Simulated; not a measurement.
Runs of the program on GaAs. It takes space group Pmm2 (No. 25, orthorhombic). Conventional cell: a = 2.675 Å, b = 5.269 Å, c = 2.822 Å, α = 90.00°, β = 90.00°, γ = 90.00°. Around As (site symmetry mm2) lie 4 As at 2.68 to 2.82 Å and 2 Ga at 2.82 Å. Ga (site symmetry mm2) has 4 Ga at 2.68 to 2.82 Å and 2 As at 2.82 Å as nearest neighbours. Measurements of this composition are mostly on another form, of space group No. 216.

| task | level | spin | k mesh | cutoff (eV) | points for each segment of the path | gap on the mesh (eV) | pressure (GPa) | largest force (eV/Å) |
| --- | --- | --- | --- | --- | --- | --- | --- | --- |
| single point | r2SCANh | off | 5 × 3 × 5 | 500 | - | none | -3.9 | 0.10 |
| single point | PBE0 | SOC, no magnetisation | 4 × 2 × 4 | 420 | - | none | -2.8 | (c) |
| single point | PBEsol0 | off | 5 × 3 × 5 | 420 | - | none | -5.8 | 0.11 |
| single point | r2SCAN0 | off | 5 × 3 × 5 | 500 | - | none | -4.9 | 0.11 |
| band structure | HSEsol | off | 5 × 3 × 5 | 420 | 4 | none | (b) | (a) |

Alike in all rows: potentials or basis built-in PAW; cell as given; smearing fermi-dirac 0.05 eV; the mesh is coarse, so values aren't converged.

Task: Fill in the values left out.

Result: (a) 0.07; (b) -5.6; (c) 0.16.

Caveats: all runs use coarse meshes; the PAW data sets come from PBE, with cores solved anew for the run's functional, which leaves a small shift of forces and pressure; the thresholds are loose for stress.

A k mesh can miss the band edges, and rows without SOC leave out spin-orbit coupling on As, Ga.

A gap of «none» marks a metal or a gap under the smearing width.

Wall-clock times with 2 atoms in the input: PBEsol0 single point, 18 s; r2SCAN0 single point, 19 s; r2SCANh single point, 39 s; PBE0 single point with spin-orbit coupling, 41 s; HSEsol band structure, 45 s. They ran on one NVIDIA H100 GPU, with 2 threads of AMD EPYC 7R13 (Zen 3). Each time covers all that its run computed. The hosts were shared, and the program was a development build.
